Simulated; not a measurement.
# CuCl2 (I4/mmm): notebook

One crystal, CuCl2, is run at these levels: PBEsol; tasks: band structure.

Everything below comes from runs of the program. Logs are shortened: lines on timing, memory, paths and dates and some standing lists are left out, and cuts for length are marked.

## Step 1: The cell of the first run

The structure is tetragonal, space group I4/mmm (No. 139). The conventional cell has a = 4.510 Å, b = 4.510 Å, c = 13.720 Å, α = 90.00°, β = 90.00°, γ = 90.00°. Around Cu (site symmetry 4/mmm) lie 4 Cl at 2.25 Å. Cl (site symmetry mmm) is surrounded by 2 Cu at 2.25 Å.

Measurements of this composition are mostly on another form, of space group No. 12.

## Step 2: Band structure, PBEsol (strain_xy = 0)

input.yaml

```yaml
crystal:
  lattice:
    - [-2.254859, 2.254859, 6.859903]
    - [2.254859, -2.254859, 6.859903]
    - [2.254859, 2.254859, -6.859903]
  atoms:
    - { symbol: Cu, position: [0.0, 0.0, 0.0] }
    - { symbol: Cl, position: [0.0, 0.5, 0.5] }
    - { symbol: Cl, position: [0.5, 0.0, 0.5] }
kpoints:
  mp_grid: { grid: [8, 8, 8] }
  band_path:
    path:
      - [0.0, 0.0, 0.0]
      - [-0.5, 0.5, 0.0]
      - [-0.5, 0.5, -0.0540222707]
      - [-0.2770111353, 0.2770111353, -0.2770111353]
      - [0.0, 0.0, 0.0]
      - [0.5, 0.5, -0.5]
      - [0.2770111353, 0.7229888647, -0.7229888647]
      - [0.0, 0.5, -0.5]
    npoints: 10
scf:
  occupations: { method: fermi_dirac, width: 0.05 }
hamiltonian:
  xc: pbesol
  pseudopotentials: { kind: all_electron, lapw: { basis_error: 0.002 } }
output:
  forces: true
  stress: true
  eigenvalues: true
```

Potentials or basis: all-electron LAPW, scalar-relativistic.

The run is started by

```
> dft run input.yaml --threads 2 --pin off --max-ram 8192MiB --backend cpu --events-out ev --progress --plain --runs-dir out
```

The log of the run:

```text
Warning: RAYON_NUM_THREADS=2 ignored (pool sized by the plan → 2); use --threads N
LAPW: plane waves up to 8.660 Å⁻¹, error target 2.0e-3 eV per atom; small_component_spin mean_spin; Cl in spheres of 1.002 Å, 15 of its electrons in bands, Dirac shells []; Cu in spheres of 1.253 Å, 19 of its electrons in bands, Dirac shells [] (how accurate: hamiltonian.pseudopotentials.lapw.basis_error, Limitations)
Engine: dft, aarch64-unknown-linux-gnu
Pseudopotentials: kind: all_electron
Pseudopotential: Cu, LAPW, valence charge 19, lapw/all_electron/scalar/gaussian/Cu, Koelling and Harmon's equation, gaussian nucleus
Pseudopotential: Cl, LAPW, valence charge 15, lapw/all_electron/scalar/gaussian/Cl, Koelling and Harmon's equation, gaussian nucleus
Functional definition: PBEsol
  exchange = pbesol_x
  correlation = pbesol_c
Crystal: 3 atoms, lattice volume = 139.514 Å³
Basis set: ecut = 285.7553105200399 eV, 1551 PW (Γ), FFT grids on a1+a3, a2+a3, a3, exchange–correlation at level 2
Bands: 30, of which v1, the nominal top of the filled ones, is band 25 counted from 1 (24 counted from 0)
Symmetry: 16 space group operations
Space group: I4/mmm (ITA 139), of the structure as read, at distance tolerance 5.2e-5 Å
k-points: 59 of 512
Non-local potential: Cu, projectors of the file, none
Non-local potential: Cl, projectors of the file, none
Initial density: superposition of atomic densities (chi_scale 0.1, normalization cell, long waves kept (reshape's long-wave potential 0.02 eV rms))
Initial wavefunctions: plane waves of lowest kinetic energy (no species holds an atomic orbital)
Functional: x = pbesol(κ = 0.804, μ = 0.12345679012345678), c = pbesol(β = 0.046)
iter 1 solved again at ethr=7.54e-3 eV; its pass at ethr=1.00e-1 eV (dr2=3.69e0 eV) is discarded
SCF iter   1: F=—  HF=-70079.722144 eV  |F-HF|=—  |Δ(HF+E_count)|=         —  Δρ=3.61e-2  dr2=3.69e0  ethr=7.54e-3  ⟨swp⟩=2.1  Hψ=11786  notcnv=0
preconditioner: auto → LDOS  [metal: Δε(μ)=0.036 eV  Ē_g=10.419 eV  σ=0.050 eV  W_gap=0.18  n_scr=32 (ndim 8)  ℏωp=15.7 eV  f_vac=0.557  D(μ)=2.12/eV (n_scr^D=10)  β→1.0]
iter 2 solved again at ethr=6.46e-4 eV; its pass at ethr=7.54e-3 eV (dr2=3.17e-1 eV) is discarded
SCF iter   2: F=—  HF=-70077.669095 eV  |F-HF|=—  |Δ(HF+E_count)|=    2.05e0  Δρ=1.20e-2  dr2=3.15e-1  ethr=6.46e-4  ⟨swp⟩=2.7  Hψ=9044  notcnv=0
SCF iter   3: F=—  HF=-70077.593939 eV  |F-HF|=—  |Δ(HF+E_count)|=         —  Δρ=7.20e-3  dr2=1.15e-1  ethr=6.44e-4  ⟨swp⟩=3.0  Hψ=5431  notcnv=0  defer=1
the basis was enlarged: its passes take 259.4 KiB over the memory plan, 2 of 2 planned eigensolver slots
SCF iter   4: F=—  HF=-70077.433248 eV  |F-HF|=—  |Δ(HF+E_count)|=   1.61e-1  Δρ=4.71e-3  dr2=5.50e-2  ethr=2.35e-4  ⟨swp⟩=3.0  Hψ=5356  notcnv=0
SCF iter   5: F=—  HF=-70077.410406 eV  |F-HF|=—  |Δ(HF+E_count)|=   2.28e-2  Δρ=1.31e-3  dr2=4.01e-3  ethr=1.12e-4  ⟨swp⟩=3.0  Hψ=5096  notcnv=0
SCF iter   6: F=—  HF=-70077.407686 eV  |F-HF|=—  |Δ(HF+E_count)|=   2.72e-3  Δρ=2.83e-4  dr2=1.75e-4  ethr=8.19e-6  ⟨swp⟩=2.8  Hψ=4980  notcnv=0
SCF iter   7: F=—  HF=-70077.407654 eV  |F-HF|=—  |Δ(HF+E_count)|=   3.14e-5  Δρ=1.67e-4  dr2=7.31e-5  ethr=3.57e-7  ⟨swp⟩=3.0  Hψ=5158  notcnv=0
SCF iter   8: F=—  HF=-70077.407637 eV  |F-HF|=—  |Δ(HF+E_count)|=   1.76e-5  Δρ=8.41e-5  dr2=1.89e-5  ethr=1.49e-7  ⟨swp⟩=2.0  Hψ=4703  notcnv=0
SCF iter   9: F=—  HF=-70077.407631 eV  |F-HF|=—  |Δ(HF+E_count)|=   5.58e-6  Δρ=2.36e-5  dr2=1.46e-6  ethr=3.86e-8  ⟨swp⟩=2.0  Hψ=4703  notcnv=0
SCF iter  10: F=-70077.407631 eV  HF=-70077.407631 eV  |F-HF|=1.92e-8  |Δ(HF+E_count)|=   4.45e-7  Δρ=1.80e-6  dr2=8.35e-9  ethr=2.98e-9  ⟨swp⟩=2.2  Hψ=4713  notcnv=0
SCF 1 converged in 10 iterations: F = -70077.407631 eV  dr2 = 8.35e-9
NSCF: frozen V_eff on 71 k-points
SCF converged after 10 iterations
Free energy (F): -70077.407631 eV
Harris-Foulkes:  -70077.407631 eV  (|F-HF|=1.92e-8)
Internal energy: -70077.391336 eV  (E = F + TS)
E sigma→0 (E₀):  -70077.399483 eV
Entropy (-TS):   -0.016295 eV (-5.432 meV/atom)
Fermi energy:    -1.712721 eV
--- Per-component energies (eV) ---
  E_band       = -4001.789919
  E_kinetic    = 70968.418122
  E_xc         = -3297.436294
  E_electrostatic = -137748.373164  (all electrons and nuclei)
  E_smearing   = -0.016295  (= −TS)
  E_closure    = 0.000000  (closes the sum)
  E_atoms      = -70068.325748  (free atoms, spherical and without spin; not in F)
  Σ components = -70077.407631   (vs F -70077.407631, Δ=0.00e0)
  Basis errors (estimates in eV, not in F): energy 1.0e-3 per atom: plane waves 9.6e-4 (6.1e-4 summed), levels above the bands 2.5e-83, relativity 5.0e-8, radial functions 6.1e-5, core shells 3.8e-10; eigenvalues (radial functions only) 5.7e-6; not estimated: angular momenta, meshes, grids; target (lapw.basis_error) 2.0e-3; muffin-tin radii Cl 1.002 Å, Cu 1.253 Å
--- Forces (eV/Å), atoms counted from 1 ---
  atom   1  Cu    -0.00000000     0.00000000     0.00000000
  atom   2  Cl    -0.00000000     0.00000000     0.00000000
  atom   3  Cl     0.00000000     0.00000000     0.00000000
  max |Σ_I F_I| component: 4.93e-31 eV/Å
--- Stress (GPa, compression-positive) ---
       -1.355142       0.000000       0.000000
        0.000000      -1.355142       0.000000
        0.000000       0.000000      -0.009954
  P = ⅓ Tr σ = -0.9067 GPa (-9.067 kbar)
--- Band table (eV; the first three rows and the last of 59) ---
  k-point 0: bands = ["-246.3626", "-246.3626", "-185.7075", "-185.7075", "-185.5238", "-185.5238", "-185.4986", "-185.4986", "-112.9360", "-70.6474", "-70.6474", "-70.1419", "-16.3206", "-15.1673", "-5.5530", "-5.5530", "-4.0509", "-3.6618", "-3.3523", "-3.2505", "-3.2505", "-3.0410", "-2.6840", "-2.3826", "-2.3826", "1.3905", "4.1743", "6.2578", "7.1736", "8.4449"]
  k-point 1: bands = ["-246.3626", "-246.3626", "-185.7075", "-185.7075", "-185.5238", "-185.5238", "-185.4986", "-185.4986", "-112.9360", "-70.6474", "-70.6474", "-70.1419", "-16.2257", "-15.2319", "-5.8993", "-5.6103", "-4.0947", "-3.9572", "-3.4899", "-3.1541", "-3.0771", "-3.0045", "-2.5517", "-2.4893", "-2.0586", "2.0621", "4.4401", "5.8132", "7.5972", "7.8701"]
  k-point 2: bands = ["-246.3626", "-246.3626", "-185.7075", "-185.7075", "-185.5238", "-185.5238", "-185.4986", "-185.4986", "-112.9360", "-70.6474", "-70.6474", "-70.1419", "-15.9794", "-15.3810", "-6.6698", "-5.7713", "-4.7428", "-4.1581", "-3.8487", "-2.8981", "-2.6685", "-2.6020", "-2.5195", "-2.2356", "-1.2849", "3.4804", "4.8223", "5.2444", "7.4199", "8.2417"]
  k-point 58: bands = ["-246.3626", "-246.3626", "-185.7075", "-185.7075", "-185.5238", "-185.5238", "-185.4986", "-185.4986", "-112.9360", "-70.6474", "-70.6474", "-70.1419", "-16.3205", "-15.1673", "-5.5532", "-5.5532", "-4.0684", "-3.6618", "-3.3523", "-3.2503", "-3.2503", "-3.0384", "-2.6814", "-2.3826", "-2.3826", "1.4515", "4.5251", "5.6238", "7.9199", "8.2064"]
```

bands.tsv:

```text
# k_distance	band_0	band_1	band_2	band_3	band_4	band_5	band_6	band_7	band_8	band_9	band_10	band_11	band_12	band_13	band_14	band_15	band_16	band_17	band_18	band_19	band_20	band_21	band_22	band_23	band_24	band_25	band_26	band_27	band_28	band_29
# fermi_ev = -1.712721
[... 81 lines left out ...]
3.781134	-244.649864	-244.649864	-183.994795	-183.994795	-183.811043	-183.811040	-183.785856	-183.785855	-111.223260	-68.934720	-68.934667	-68.429162	-14.070576	-13.898480	-5.022556	-3.385976	-2.757582	-2.527009	-1.705747	-1.658452	-1.532263	-1.376611	-0.566648	-0.405036	-0.329787	6.475761	6.543023	8.115948	8.200721	9.812177
3.805238	-244.649864	-244.649864	-183.994796	-183.994795	-183.811043	-183.811040	-183.785855	-183.785855	-111.223260	-68.934720	-68.934667	-68.429162	-14.069994	-13.899035	-5.022815	-3.385707	-2.757932	-2.527047	-1.705748	-1.658541	-1.532257	-1.376619	-0.566599	-0.404983	-0.329635	6.476600	6.542992	8.126165	8.188440	9.850263
```

Run time: 46 s. Hardware: 2 threads of Arm Neoverse V1, shared host; peak memory 0.67 GiB.

Results:

- Free energy: -70077.4076 eV
- Pressure: -0.9 GPa
- Band gap along the path: none (metal or under the smearing width)

Stress tensor (GPa, compression positive):
```
-1.36  0.00  0.00
 0.00 -1.36  0.00
 0.00  0.00 -0.01
```

Levels at the corners of the path, in eV from the Fermi level:
```csv
point,band 22,band 23,band 24,band 25,band 26,band 27,band 28,band 29
Γ,-1.33,-0.97,-0.67,-0.67,3.10,5.89,7.97,8.89
X,-0.31,-0.30,0.23,1.97,5.28,8.21,8.41,8.44
Y,-0.35,-0.31,0.17,1.85,5.35,7.88,8.35,8.38
S,-1.38,-0.57,-0.41,-0.34,6.45,6.45,8.07,8.40
Γ,-1.33,-0.97,-0.67,-0.67,3.10,5.89,7.97,8.89
Z,-1.33,-0.97,-0.67,-0.67,3.16,6.24,7.34,9.63
S1,-1.38,-0.57,-0.41,-0.34,6.45,6.45,8.07,8.40
N,-1.38,-0.57,-0.40,-0.33,6.48,6.54,8.13,8.19
```

Caveat: an odd number of electrons without spin polarisation forces a metal; a magnetic or distorted state may lie lower; the run has no spin polarisation; semilocal functionals often make such compounds metallic where correlation or magnetic order opens a gap, which also shifts bond lengths.

## Step 3: Band structure, PBEsol, 42.86 Å³/atom (strain_xy = -0.04)

input.yaml

```yaml
crystal:
  lattice:
    - [-2.16466464, 2.16466464, 6.859903]
    - [2.16466464, -2.16466464, 6.859903]
    - [2.16466464, 2.16466464, -6.859903]
  atoms:
    - { symbol: Cu, position: [0.0, 0.0, 0.0] }
    - { symbol: Cl, position: [0.0, 0.5, 0.5] }
    - { symbol: Cl, position: [0.5, 0.0, 0.5] }
kpoints:
  mp_grid: { grid: [8, 8, 8] }
  band_path:
    path:
      - [0.0, 0.0, 0.0]
      - [0.0, 0.0, 0.5]
      - [-0.0497869247, 0.0497869247, 0.5]
      - [-0.2748934623, 0.2748934623, 0.2748934623]
      - [0.0, 0.0, 0.0]
      - [0.5, 0.5, -0.5]
      - [0.2748934623, 0.7251065377, -0.2748934623]
      - [0.0, 0.5, 0.0]
    npoints: 10
scf:
  occupations: { method: fermi_dirac, width: 0.05 }
hamiltonian:
  xc: pbesol
  pseudopotentials: { kind: all_electron, lapw: { basis_error: 0.002 } }
output:
  forces: true
  stress: true
  eigenvalues: true
```

Potentials or basis: all-electron LAPW, scalar-relativistic.

The run is started by

```
> dft run input.yaml --threads 2 --pin off --max-ram 8192MiB --backend cpu --events-out ev --progress --plain --runs-dir out
```

It took 45 s on 2 threads of Arm Neoverse V1, shared host; peak memory 0.7 GiB.

It converged, with:

- Free energy: -70077.3460 eV
- Pressure: 2.4 GPa
- Band gap along the path: none (metal or under the smearing width)

Caveat: an odd number of electrons without spin polarisation forces a metal; a magnetic or distorted state may lie lower; the run has no spin polarisation; semilocal functionals often make such compounds metallic where correlation or magnetic order opens a gap, which also shifts bond lengths.

## Step 4: Band structure, PBEsol, 44.66 Å³/atom (strain_xy = -0.02)

input.yaml

```yaml
crystal:
  lattice:
    - [-2.20976182, 2.20976182, 6.859903]
    - [2.20976182, -2.20976182, 6.859903]
    - [2.20976182, 2.20976182, -6.859903]
  atoms:
    - { symbol: Cu, position: [0.0, 0.0, 0.0] }
    - { symbol: Cl, position: [0.0, 0.5, 0.5] }
    - { symbol: Cl, position: [0.5, 0.0, 0.5] }
kpoints:
  mp_grid: { grid: [8, 8, 8] }
  band_path:
    path:
      - [0.0, 0.0, 0.0]
      - [-0.5, 0.5, 0.0]
      - [-0.5, 0.5, -0.0518829888]
      - [-0.2759414944, 0.2759414944, -0.2759414944]
      - [0.0, 0.0, 0.0]
      - [0.5, 0.5, -0.5]
      - [0.2759414944, 0.7240585056, -0.7240585056]
      - [0.0, 0.5, -0.5]
    npoints: 10
scf:
  occupations: { method: fermi_dirac, width: 0.05 }
hamiltonian:
  xc: pbesol
  pseudopotentials: { kind: all_electron, lapw: { basis_error: 0.002 } }
output:
  forces: true
  stress: true
  eigenvalues: true
```

The run is started by

```
> dft run input.yaml --threads 2 --pin off --max-ram 8192MiB --backend cpu --events-out ev --progress --plain --runs-dir out
```

Run time: 45 s. Hardware: 2 threads of Arm Neoverse V1, shared host; peak memory 0.69 GiB.

It converged, with:

```
Free energy             : -70077.4190 eV
Pressure                : 0.5 GPa
Band gap along the path : none (metal or under the smearing width)
```

Caveat: an odd number of electrons without spin polarisation forces a metal; a magnetic or distorted state may lie lower; the run has no spin polarisation; semilocal functionals often make such compounds metallic where correlation or magnetic order opens a gap, which also shifts bond lengths.
